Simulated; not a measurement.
Layered crystal of Te₂Au, relaxed:

```
Te Au
1.0
     3.60886   -2.08381    0.00193
     3.60886    2.08381    0.00193
    -0.00083    0.00000    5.08529
Te Au
2 1
Direct
  0.66712 0.66712 0.70819
  0.33288 0.33288 0.29181
  0.00000 0.00000 0.00000
```

Level of theory: DFT PBE+D3(BJ), scalar-relativistic, plane waves, PAW. Plane waves to 420 eV, a k mesh through Γ of 12×12×8 on the computed 3-atom cell and Gaussian smearing (0.10 eV); no spin polarisation.

Problem. What does it cost to take out one layer and relax it free-standing?

Solution. 79.0 meV/Å² (396 meV/atom). The layer's area changes by -10.2 %. The layer, isolated along c and on a 12×12×1 mesh:

```xyz
3
Lattice="3.9494 0.0004 0.0000 1.9747 3.4203 0.0000 0.0000 0.0000 31.9357" Properties=species:S:1:pos:R:3 pbc="T T F"
Te    1.9727    1.1390   14.3837
Au    5.9226    3.4198   15.9679
Te    3.9484    2.2799   17.5520
```

Spin-orbit coupling is left out, which matters for the bands of heavy elements.

Of the 79.0 meV/Å², the D3 dispersion term gives 38.9. A cost this high means that the layers are bonded chemically too, and that taking one out breaks bonds. The layer changes its area by over 3 % when freed, so part of the cost is won back by that relaxation. The relaxed crystal's volume is 5 % under that of the deposited cell, so the cost is likely high.

Dispersion supplies only about half of the 79.0 meV/Å², and the rest fits the short Te–Te contacts across the gap, well inside the van der Waals distance though longer than a single bond. Gold does not reach the +4 state that isolated telluride anions would require, so the Te p band is left partly empty and tellurium can bond to tellurium between the layers. Without these contacts the sheet shrinks sideways and thickens, while its Au–Te bonds shorten slightly. This suggests that bonding is redirected into the layer.

The relaxed crystal is metrically trigonal, with six practically equal Au–Te bonds. Calaverite, the known mineral form, is instead monoclinic and incommensurately modulated, with two short and four longer bonds around gold. The three-atom cell cannot hold that modulation, which is probably why the distortion is lost. The cost therefore belongs to an idealised, undistorted parent phase rather than to the mineral itself, and it doesn't show whether the free layer would resist a similar distortion in a larger cell.

Time and hardware: of two of the runs behind this (PBE+D3(BJ) cell relaxation; inputs of 3 atoms), the shorter took 12 s of wall time and the longer 34 s, on 8 threads of AMD EPYC 9R14 (Zen 4). Launch command: `dft run input.yaml --threads 8 --pin off --max-ram 14336MiB --backend cpu --events-out ev --progress --plain --runs-dir out`. The hosts were shared with other jobs. The program was a development build.
